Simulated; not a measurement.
Runs of the program on GaN. It takes space group P6_3mc (No. 186, hexagonal). Conventional cell: a = 3.180 Å, b = 3.180 Å, c = 5.166 Å, α = 90.00°, β = 90.00°, γ = 120.00°. Ga (site symmetry 3m) has 4 N at 1.94 to 1.95 Å as nearest neighbours. N (site symmetry 3m) has 4 Ga at 1.94 to 1.95 Å as nearest neighbours.

```csv
task,level,cutoff (eV),gap on the mesh (eV),pressure (GPa),V0 of scaled cells (Å³/atom),B0 (GPa),largest force (eV/Å)
band structure,LDA,396,1.98,-4.3,-,-,0.13
equation of state,PBEsol,-,-,-,11.37,(a),-
equation of state,LDA,-,-,-,11.06,202,-
equation of state,r2SCAN,-,-,-,(c),196,-
band structure,r2SCAN,395,(b),1.2,-,-,0.14
band structure,PBE,395,1.98,7.2,-,-,0.14
band structure,PBEsol,395,1.92,1.0,-,-,0.13
```

Alike in all rows: potentials or basis all-electron LAPW, scalar-relativistic; no spin polarisation; cell as given; k mesh 10 × 10 × 5; smearing fermi-dirac 0.05 eV; basis error allowed 0.002 eV/atom.

Problem. Estimate the missing entries.

Solution. (a) 189; (b) 2.40; (c) 11.38.

Caveats: the cell was scaled at fixed shape and fractional positions, which overstates the stiffness of a crystal with free parameters, most of all of layers and chains (some runs).

A k mesh can miss the band edges, and the runs leave out spin-orbit coupling on Ga.

Time and hardware: 7 timed runs behind this (inputs of 4 atoms) took 12 s to 3.1 min of wall time each (median 14 s), on 2 threads of Arm Neoverse V2 or Intel Xeon 6975P-C (Granite Rapids). Among them: LDA band structure, 12 s; r2SCAN equation of state, 3.1 min. Each time covers all that its run computed. The hosts were shared, so the times are rough. The program was a development build.
